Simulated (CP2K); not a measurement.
# Cu2O (Cuprite) (Pn-3m) in CP2K: notebook

One crystal, Cu2O (Cuprite), is run at these levels: PBE; tasks: band structure.

All numbers are computed with CP2K 2026.2; they aren't measurements. Logs are shortened: lines on timing, memory, paths and dates and some standing lists are left out, and cuts for length are marked.

**Experimental background.**

“Importance of surface oxygen vacancies for ultrafast hot carrier relaxation and transport in Cu2O”, 2021, arxiv:2103.03167 quotes, for a bulk crystal of Cu2O: band gap 2.17 eV (direct).

The results are compared with them further down.

## Step 1: Starting point

It takes space group Pn-3m (No. 224, cubic). Conventional cell: a = 4.260 Å, b = 4.260 Å, c = 4.260 Å, α = 90.00°, β = 90.00°, γ = 90.00°. Cu (site symmetry -3m) is surrounded by 2 O at 1.84 Å. O (site symmetry -43m) has 4 Cu at 1.84 Å as nearest neighbours.

## Step 2: Band structure, PBE

cu2o_bands.inp

```
&GLOBAL
  PROJECT cu2o_bands
  RUN_TYPE ENERGY_FORCE
  PRINT_LEVEL LOW
&END GLOBAL
&FORCE_EVAL
  METHOD QS
  STRESS_TENSOR ANALYTICAL
  &DFT
    BASIS_SET_FILE_NAME BASIS_MOLOPT
    POTENTIAL_FILE_NAME GTH_POTENTIALS
    &MGRID
      CUTOFF 700
      REL_CUTOFF 60
      NGRIDS 5
    &END MGRID
    &QS
      METHOD GPW
      EPS_DEFAULT 1.0E-9
    &END QS
    &KPOINTS
      SCHEME MONKHORST-PACK 6 6 6
      GAMMA_CENTERED T
      SYMMETRY T
      SYMMETRY_BACKEND SPGLIB
    &END KPOINTS
    &SCF
      SCF_GUESS ATOMIC
      EPS_SCF 1.0E-6
      MAX_SCF 100
      ADDED_MOS 16
      CHOLESKY OFF
      EPS_EIGVAL 1.0E-7
      &DIAGONALIZATION ON
        ALGORITHM STANDARD
      &END DIAGONALIZATION
      &MIXING ON
        METHOD BROYDEN_MIXING
        ALPHA 0.4
        BETA 1.5
        NBUFFER 8
      &END MIXING
      &SMEAR ON
        METHOD FERMI_DIRAC
        ELECTRONIC_TEMPERATURE 580.23
      &END SMEAR
    &END SCF
    &XC
      &XC_FUNCTIONAL PBE
      &END XC_FUNCTIONAL
    &END XC
    &PRINT
      &KPOINTS ON
      &END KPOINTS
      &MULLIKEN ON
      &END MULLIKEN
      &MO ON
        ENERGIES T
        OCCUPATION_NUMBERS T
        &EACH
          QS_SCF 0
        &END EACH
        ADD_LAST NUMERIC
      &END MO
      &BAND_STRUCTURE
        FILE_NAME bands.bs
        ADDED_MOS 4
        &KPOINT_SET
          UNITS B_VECTOR
          NPOINTS 8
          SPECIAL_POINT GAMMA 0.00000000 0.00000000 0.00000000
          SPECIAL_POINT X 0.00000000 0.50000000 0.00000000
          SPECIAL_POINT M 0.50000000 0.50000000 0.00000000
          SPECIAL_POINT GAMMA 0.00000000 0.00000000 0.00000000
          SPECIAL_POINT R 0.50000000 0.50000000 0.50000000
          SPECIAL_POINT X 0.00000000 0.50000000 0.00000000
        &END KPOINT_SET
        &KPOINT_SET
          UNITS B_VECTOR
          NPOINTS 8
          SPECIAL_POINT M 0.50000000 0.50000000 0.00000000
          SPECIAL_POINT R 0.50000000 0.50000000 0.50000000
        &END KPOINT_SET
      &END BAND_STRUCTURE
    &END PRINT
  &END DFT
  &SUBSYS
    &CELL
      A 4.2600000000 0.0000000000 0.0000000000
      B 0.0000000000 4.2600000000 0.0000000000
      C 0.0000000000 0.0000000000 4.2600000000
      PERIODIC XYZ
    &END CELL
    &COORD
      SCALED
      Cu  0.7500000000 0.2500000000 0.7500000000
      Cu  0.7500000000 0.7500000000 0.2500000000
      Cu  0.2500000000 0.7500000000 0.7500000000
      Cu  0.2500000000 0.2500000000 0.2500000000
      O   0.5000000000 0.5000000000 0.5000000000
      O   0.0000000000 0.0000000000 0.0000000000
    &END COORD
    &KIND Cu
      BASIS_SET SZV-MOLOPT-SR-GTH-q11
      POTENTIAL GTH-PBE-q11
    &END KIND
    &KIND O
      BASIS_SET SZV-MOLOPT-SR-GTH-q6
      POTENTIAL GTH-PBE-q6
    &END KIND
    &PRINT
      &ATOMIC_COORDINATES ON
      &END ATOMIC_COORDINATES
      &CELL ON
      &END CELL
      &SYMMETRY ON
      &END SYMMETRY
    &END PRINT
  &END SUBSYS
  &PRINT
    &FORCES ON
    &END FORCES
    &STRESS_TENSOR ON
    &END STRESS_TENSOR
  &END PRINT
&END FORCE_EVAL
```

Potentials or basis: GTH_POTENTIALS Cu GTH-PBE-q11, O GTH-PBE-q6; SZV-MOLOPT-SR-GTH basis.

Started as:

```console
$ OMP_NUM_THREADS=1 cp2k.psmp -i cu2o_bands.inp -o cu2o_bands.out
```

cu2o_bands.out:

```text

 CP2K| version string:                                       CP2K version 2026.2
 CP2K| Input file name                                            cu2o_bands.inp

 GLOBAL| Force Environment number                                              1
 GLOBAL| Basis set file name                                        BASIS_MOLOPT
 GLOBAL| Potential file name                                      GTH_POTENTIALS
 GLOBAL| MM Potential file name                                     MM_POTENTIAL
 GLOBAL| Coordinate file name                                      __STD_INPUT__
 GLOBAL| Method name                                                        CP2K
 GLOBAL| Project name                                                 cu2o_bands
 GLOBAL| Run type                                                   ENERGY_FORCE
 GLOBAL| FFT library                                                       FFTW3
[... 8 lines left out ...]
 GLOBAL| CPU model name                                                  UNKNOWN

 CELL| Volume [angstrom^3]:                                            77.308776
 CELL| Vector a [angstrom]:       4.260     0.000     0.000   |a| =     4.260000
 CELL| Vector b [angstrom]:       0.000     4.260     0.000   |b| =     4.260000
 CELL| Vector c [angstrom]:       0.000     0.000     4.260   |c| =     4.260000
 CELL| Angle (b,c), alpha [degree]:                                    90.000000
 CELL| Angle (a,c), beta  [degree]:                                    90.000000
 CELL| Angle (a,b), gamma [degree]:                                    90.000000
 CELL| Numerically orthorhombic:                                             YES
 CELL| Periodicity                                                           XYZ

 CELL_REF| Volume [angstrom^3]:                                        77.308776
 CELL_REF| Vector a [angstrom     4.260     0.000     0.000   |a| =     4.260000
 CELL_REF| Vector b [angstrom     0.000     4.260     0.000   |b| =     4.260000
 CELL_REF| Vector c [angstrom     0.000     0.000     4.260   |c| =     4.260000
 CELL_REF| Angle (b,c), alpha [degree]:                                90.000000
 CELL_REF| Angle (a,c), beta  [degree]:                                90.000000
 CELL_REF| Angle (a,b), gamma [degree]:                                90.000000
 CELL_REF| Numerically orthorhombic:                                         YES
 CELL_REF| Periodicity                                                       XYZ

[... 9 lines left out ...]

  Total number of            - Atomic kinds:                                   2
                             - Atoms:                                          6
                             - Shell sets:                                     6
                             - Shells:                                        16
                             - Primitive Cartesian functions:                 34
                             - Cartesian basis functions:                     48
                             - Spherical basis functions:                     44

  Maximum angular momentum of- Orbital basis functions:                        2
                             - Local part of the GTH pseudopotential:          2
                             - Non-local part of the GTH pseudopotential:      4

 MODULE QUICKSTEP: ATOMIC COORDINATES IN ANGSTROM

   Atom Kind Element         X             Y             Z       Z(eff)     Mass
      1    1 Cu   29      3.195000      1.065000      3.195000  11.0000  63.5460
      2    1 Cu   29      3.195000      3.195000      1.065000  11.0000  63.5460
      3    1 Cu   29      1.065000      3.195000      3.195000  11.0000  63.5460
      4    1 Cu   29      1.065000      1.065000      1.065000  11.0000  63.5460
      5    2 O     8      2.130000      2.130000      2.130000   6.0000  15.9994
      6    2 O     8      0.000000      0.000000      0.000000   6.0000  15.9994

 Crystal Symmetry Information
       International Symbol:                                               Pn-3m
       Point Group Symbol:                                                  m-3m
       Schoenflies Symbol:                                                  Oh^4
       Number of Symmetry Operations:                                         48

 SCF PARAMETERS         Density guess:                                    ATOMIC
[... 9 lines left out ...]
                        --------------------------------------------------------
                        level_shift [a.u.]:                             0.000000
[... 24 lines left out ...]
 BRILLOUIN| Number           Weight            X              Y              Z
 BRILLOUIN|     1           0.03704       -0.33333       -0.33333       -0.33333
 BRILLOUIN|     2           0.11111       -0.33333       -0.33333       -0.16667
 BRILLOUIN|     3           0.05556       -0.33333       -0.33333        0.00000
 BRILLOUIN|     4           0.05556       -0.33333       -0.33333        0.50000
 BRILLOUIN|     5           0.11111       -0.33333       -0.16667       -0.16667
 BRILLOUIN|     6           0.11111       -0.33333       -0.16667        0.00000
[... 12 lines left out ...]
 BRILLOUIN|    19           0.01389        0.00000        0.50000        0.50000
 BRILLOUIN|    20           0.00463        0.50000        0.50000        0.50000
 *******************************************************************************

 Extrapolation method: initial_guess

 Number of electrons:                                                         56
 Number of occupied orbitals:                                                 28
 Number of molecular orbitals:                                                44

 Number of orbital functions:                                                 44
 Number of independent orbital functions:                                     44

 SCF WAVEFUNCTION OPTIMIZATION

  Step     Update method      Time    Convergence         Total energy    Change
  ------------------------------------------------------------------------------
     1 NoMix/Diag. 0.40E+00    1.1     0.49329038      -224.3694875337 -2.24E+02
     2 Broy./Diag. 0.40E+00    1.2     0.24457021      -226.5490179270 -2.18E+00
     3 Broy./Diag. 0.40E+00    1.2     0.07606413      -224.9530272991  1.60E+00
     4 Broy./Diag. 0.40E+00    1.2     0.01604843      -224.7212086655  2.32E-01
     5 Broy./Diag. 0.40E+00    1.3     0.00168159      -224.4375689979  2.84E-01
     6 Broy./Diag. 0.40E+00    1.3     0.00317099      -224.4068368309  3.07E-02
     7 Broy./Diag. 0.40E+00    1.3     0.00178370      -224.4653565053 -5.85E-02
     8 Broy./Diag. 0.40E+00    1.3     0.00072208      -224.4703067542 -4.95E-03
     9 Broy./Diag. 0.40E+00    1.3     0.00002546      -224.4534264013  1.69E-02
    10 Broy./Diag. 0.40E+00    1.3     0.00014880      -224.4550898898 -1.66E-03
    11 Broy./Diag. 0.40E+00    1.3     0.00002212      -224.4578028818 -2.71E-03
    12 Broy./Diag. 0.40E+00    1.3     0.00000766      -224.4581580355 -3.55E-04
    13 Broy./Diag. 0.40E+00    1.3     0.00000013      -224.4582307837 -7.27E-05

  *** SCF run converged in    13 steps ***

  Electronic density on regular grids:        -55.9999998494        0.0000001506
  Core density on regular grids:               55.9999999487       -0.0000000513
  Total charge density on r-space grids:        0.0000000993
  Total charge density g-space grids:           0.0000000993

  Overlap energy of the core charge distribution:               0.00000035503611
  Self energy of the core charge distribution:               -340.66350702319971
  Core Hamiltonian energy:                                    111.41302917478123
  Hartree energy:                                              42.87825444500928
  Exchange-correlation energy:                                -38.08600770285173
  Electronic entropic energy:                                  -0.00000003244327
  Fermi energy:                                                 0.18354479216525

  Total energy:                                              -224.45823078366826
  Total energy (extrapolated to T->0):                       -224.45823076744662

 MO| EIGENVALUES AND OCCUPATION NUMBERS FOR K POINT 1
 MO|
 MO|  Index      Eigenvalue [a.u.]        Eigenvalue [eV]             Occupation
 MO|      1              -0.571664             -15.555778               2.000000
 MO|      2              -0.560287             -15.246186               2.000000
 MO|      3              -0.102959              -2.801646               2.000000
 MO|      4              -0.102959              -2.801646               2.000000
 MO|      5              -0.099617              -2.710724               2.000000
 MO|      6              -0.053304              -1.450488               2.000000
[... 686 lines left out ...]
 MO|     43               0.856475              23.305869               0.000000
 MO|     44               0.911042              24.790721               0.000000
 MO| Sum:                                                              55.999991
 MO| E(Fermi):            0.183545 a.u.          4.994508 eV

 [... the levels of further k-points ...]

 !-----------------------------------------------------------------------------!
                     Mulliken Population Analysis

 #  Atom  Element  Kind  Atomic population                           Net charge
       1     Cu       1         10.677676                              0.322324
       2     Cu       1         10.677676                              0.322324
       3     Cu       1         10.677676                              0.322324
       4     Cu       1         10.677676                              0.322324
       5     O        2          6.644648                             -0.644648
       6     O        2          6.644648                             -0.644648
 # Total charge                             56.000000                  0.000000

 !-----------------------------------------------------------------------------!

 KPOINTS| Band Structure Calculation
 KPOINTS| Number of k-point sets                                               2
 KPOINTS| Number of added MOs/bands                                            4
 KPOINTS| Number of k-points in set    1                                      41
 KPOINTS| In units of b-vector [2pi/Bohr]
 KPOINTS| Special point     1       GAMMA     0.000000     0.000000     0.000000
 KPOINTS| Special point     2           X     0.000000     0.500000     0.000000
 KPOINTS| Special point     3           M     0.500000     0.500000     0.000000
 KPOINTS| Special point     4       GAMMA     0.000000     0.000000     0.000000
 KPOINTS| Special point     5           R     0.500000     0.500000     0.500000
 KPOINTS| Special point     6           X     0.000000     0.500000     0.000000
 KPOINTS| Number of k-points in set    2                                       9
 KPOINTS| In units of b-vector [2pi/Bohr]
 KPOINTS| Special point     1           M     0.500000     0.500000     0.000000
 KPOINTS| Special point     2           R     0.500000     0.500000     0.500000

 ENERGY| Total FORCE_EVAL ( QS ) energy [hartree]           -224.458225173361740

 FORCES| Atomic forces [hartree/bohr]
 FORCES|   Atom     x               y               z               |f|
 FORCES|      1  9.24040174E-08  1.08909392E-07  9.38297259E-08   1.70891122E-07
 FORCES|      2  4.86248096E-08  4.76859496E-08  1.51761973E-07   1.66343075E-07
 FORCES|      3  1.05740999E-07  9.46406741E-08  9.13032817E-08   1.68743312E-07
 FORCES|      4  1.72324419E-07  1.70792854E-07  1.69822045E-07   2.96151029E-07
 FORCES|      5 -1.49410926E-08 -1.64061149E-08 -5.87709040E-08   6.28205063E-08
 FORCES|      6  1.42203472E-08  1.27554016E-08 -2.96583598E-08   3.52779938E-08
 FORCES| Sum     4.18373500E-07  4.18378157E-07  4.18287762E-07
 FORCES| Total atomic force                                       7.24597350E-07

 STRESS| Analytical stress tensor [bar]
 STRESS|                        x                   y                   z
 STRESS|      x        1.15120248196E+05   9.17349999769E-02   9.16167513737E-02
 STRESS|      y        9.17349999769E-02   1.15120248196E+05   9.16180947675E-02
 STRESS|      z        9.16167513737E-02   9.16180947675E-02   1.15120248253E+05
 STRESS| 1/3 Trace                                             1.15120248215E+05
 STRESS| Determinant                                           1.52565083824E+15

 STRESS| Eigenvectors and eigenvalues of the analytical stress tensor [bar]
 STRESS|                        1                   2                   3
 STRESS| Eigenvalues   1.15120156461E+05   1.15120156656E+05   1.15120431528E+05
 STRESS|      x          -0.705287564430     -0.411322651853      0.577393390621
 STRESS|      y           0.708912065870     -0.405045259318      0.577392432205
 STRESS|      z          -0.003624130741      0.816548843595      0.577264975293
```

Run time: 20 s. Hardware: 1 thread of Arm Neoverse V2, shared host; peak memory 0.4 GiB.

What came out:

| Item | Value |
| --- | --- |
| Free energy | -6107.8189 eV |
| Pressure | 11.5 GPa |
| Band gap on the k mesh | 1.04 eV, direct |
| Band gap along the path | 1.04 eV, direct |
| Mulliken charges | Cu +0.32; O -0.64 e |

Levels at the corners of the path, in eV from the valence-band top:
```csv
point,band 24,band 25,band 26,band 27,band 28,band 29,band 30,band 31,band 32,band 33
Γ,-1.56,-1.56,0.00,0.00,0.00,1.04,1.33,1.33,9.96,9.96
X,-1.73,-1.46,-1.46,-0.43,-0.43,2.67,2.67,4.59,4.59,9.59
M,-1.71,-1.48,-1.48,-0.70,-0.70,2.30,2.30,4.11,4.11,9.69
Γ,-1.56,-1.56,0.00,0.00,0.00,1.04,1.33,1.33,9.96,9.96
R,-1.61,-1.00,-0.61,-0.61,-0.61,2.58,2.58,2.58,6.51,6.51
X,-1.73,-1.46,-1.46,-0.43,-0.43,2.67,2.67,4.59,4.59,9.59
M,-1.71,-1.48,-1.48,-0.70,-0.70,2.30,2.30,4.11,4.11,9.69
R,-1.61,-1.00,-0.61,-0.61,-0.61,2.58,2.58,2.58,6.51,6.51
```

Caveat: a minimal basis gives rough bond lengths, pressures and levels; Mulliken charges move with the basis; the basis of atomic orbitals isn't converged, which shifts pressures, moduli and gaps. Expect the measured gap to be larger: semilocal functionals such as PBE lack the derivative discontinuity.

[end of part 1 of 2]
